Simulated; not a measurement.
**Ac under changes of volume**

One of the cells (38.201 Å³/atom); the others are scaled copies at fixed shape and fractional positions:

```
Ac
1.0
     0.00000    2.67309    2.67309
     2.67309    0.00000    2.67309
     2.67309    2.67309    0.00000
Ac
1
Cartesian
  0.0000 0.0000 0.0000
```

```yaml
Program: an electronic-structure code
Functional: PBE
Potentials_or_basis: all-electron LAPW, relativistic spinors
Cutoff: 123 eV (chosen from the basis error)
Basis_error_allowed: 0.0005 eV/atom
k_mesh: 7 × 7 × 7
Occupations: fermi-dirac, width 0.1 eV
Spin: spin-orbit coupling, no magnetisation
Hubbard_terms: Ac f U = 4 eV
```

| volume (Å³/atom) | energy over the lowest point (meV/atom) | pressure (GPa) |
| --- | --- | --- |
| 35.953 | 223.45 | 12.6 |
| 36.702 | 168.09 | 11.3 |
| 37.451 | 118.55 | 10.1 |
| 38.201 | ? | ? |
| 38.950 | 34.93 | 8.1 |
| 39.699 | 0.00 | 7.1 |

**Question.** What does the run at 38.201 Å³/atom give?

**Answer.** Energy over the lowest point 74.32 meV/atom; pressure 9.1 GPa.

Worked out: A Birch-Murnaghan fit of order 3 (a polynomial in V^(-2/3)) to the other rows has no minimum within the range. It gives 74.28 meV/atom at 38.201 Å³/atom, against the run's 74.32, and -dE/dV = 8.9 GPa, against 9.1.

Energies are extrapolated to zero smearing.

Caveats: U is the effective U less J, on atomic orbitals that reach past the spheres; U without spin polarisation on a metal has little footing; the U is typed as a test and isn't derived for this compound; the k mesh is thin for a metal, which can move the energy by tens of meV per atom (some runs).

Run times: 6 timed runs behind this (PBE+U single point with spin-orbit coupling) needed 8 to 8.7 s of wall time each (median 8.4 s), on 2 threads of Intel Xeon Platinum 8488C (Sapphire Rapids). Launch command: `dft run input.yaml --threads 2 --pin off --max-ram 5120MiB --backend cpu --events-out ev --progress --plain --runs-dir out`. The hosts were shared with other jobs. The program was a development build.
